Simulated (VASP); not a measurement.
## From VASP inputs to the unnamed code: CuCl (strained database structure)

INCAR

```
LWAVE = .FALSE.
LASPH = .TRUE.
NBANDS = 16
GGA = PE
EDIFF = 1E-7
ENCUT = 520
ISIF = 2
PREC = Accurate
NSW = 0
SIGMA = 0.02
LCHARG = .FALSE.
NELM = 120
LREAL = .FALSE.
IBRION = -1
ISMEAR = -1
```

KPOINTS

```
KPOINTS created by Atomic Simulation Environment
0
Gamma
8 8 8
0 0 0
```

KPOINTS_OPT

```
special points
6
Reciprocal
0.0000000000 0.0000000000 0.0000000000 1
0.4999999990 0.4999681967 -0.0000318023 1
0.6249920489 0.6249522960 0.2499602471 1
0.7499761490 0.3749284471 0.3749522981 1
0.4999840994 0.4999522971 0.4999681977 1
0.7499840988 0.4999363964 0.2499522976 1
```

POSCAR

```
Cu Cl
 1.0000000000000000
     1.8942213142862894    1.0936291857079157    3.2432729896999999
    -1.8942213142862894    1.0936291857079157    3.2432729896999999
     0.0000000000000000   -2.1872583714158318    3.2432729896999999
 Cu  Cl
   1   1
Cartesian
 -0.0000000000000000 -0.0000000000000009  9.6986160704365734
  0.0000000000000000 -0.0000000000000002  2.2982507184637235
```

VASP ran with the recommended PBE PAW datasets (18 valence electrons in the cell).

Write an unnamed-code input for this cell and level of theory.



```yaml
crystal:
  lattice:
    - [1.8942213143, 1.0936291857, 3.2432729897]
    - [-1.8942213143, 1.0936291857, 3.2432729897]
    - [0.0, -2.1872583714, 3.2432729897]
  atoms:
    - { symbol: Cu, position: [0.9967930648, 0.9967930648, 0.9967930648] }
    - { symbol: Cl, position: [0.2362069352, 0.2362069352, 0.2362069352] }
kpoints:
  mp_grid: { grid: [8, 8, 8] }
  band_path:
    path:
      - [0.0, 0.0, 0.0]
      - [0.499999999, 0.4999681967, -3.18023e-05]
      - [0.6249920489, 0.624952296, 0.2499602471]
      - [0.749976149, 0.3749284471, 0.3749522981]
      - [0.4999840994, 0.4999522971, 0.4999681977]
      - [0.7499840988, 0.4999363964, 0.2499522976]
    npoints: 1
hamiltonian:
  xc: pbe
scf:
  occupations: { method: fermi_dirac, width: 0.02 }
  n_extra_bands: 4
output:
  forces: true
  stress: true
  eigenvalues: true
```

Other inputs would serve too.

```json
{"": "gap between bands v and c", "VASP": "0.51 eV", "unnamed code": "0.50 eV"}
{"": "least direct gap", "VASP": "0.51 eV", "unnamed code": "0.50 eV"}
{"": "pressure", "VASP": "-0.5 GPa", "unnamed code": "-0.6 GPa"}
```

Datasets and cutoffs are each program's own. VASP's cell holds 18 valence electrons and the unnamed code's 26. The unnamed code's stress includes a Pulay correction; VASP's doesn't.

Timing: the PBE single point behind this (2 atoms in its input) took 54 s of wall time on one MPI rank of Intel Xeon Platinum 8488C. The command was `mpirun -np 1 vasp_std`. The host was shared with other jobs, which can slow a run.
